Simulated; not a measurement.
Crystal: TaNi3.

```xyz
4
Lattice="0.0000 2.5511 3.7045 2.5464 0.0000 3.7045 2.5464 2.5511 0.0000" Properties=species:S:1:pos:R:3 pbc="T T T"
Ta    0.0000    0.0000    0.0000
Ni    3.8196    3.8267    5.5568
Ni    1.2732    1.2756    1.8523
Ni    2.5464    2.5511    3.7045
```

The cell comes from a database or a generator and needn't be the stable form of this composition.

Base run:

```yaml
Program: an electronic-structure code
Functional: PBEsol
Potentials_or_basis: all-electron LAPW, scalar-relativistic
Cutoff: 298 eV
Density_cutoff: 1192 eV
Basis_error_allowed: 0.002 eV/atom
k_mesh: 8 × 8 × 8
Occupations: fermi-dirac, width 0.05 eV
Spin: collinear spin, ferromagnetic start
Starting_moments: "[0.0, 1.0, 1.0, 1.0] μB"
```

Its results: pressure -2.6 GPa; net moment 0.00 μB per cell.

Q: The run is repeated on the same cell with these changes: functional from PBEsol to r2SCAN. What comes out?

A: Pressure -0.5 GPa; net moment 0.00 μB per cell.

Not every run made on this cell is shown here.

Wall time of the runs with 4 atoms in the input: PBEsol band structure, 83 s; r2SCAN band structure, 2 min. They ran on 4 threads of Arm Neoverse V2. This isn't a like-for-like benchmark. The hosts were shared with other jobs. The program was a development build.
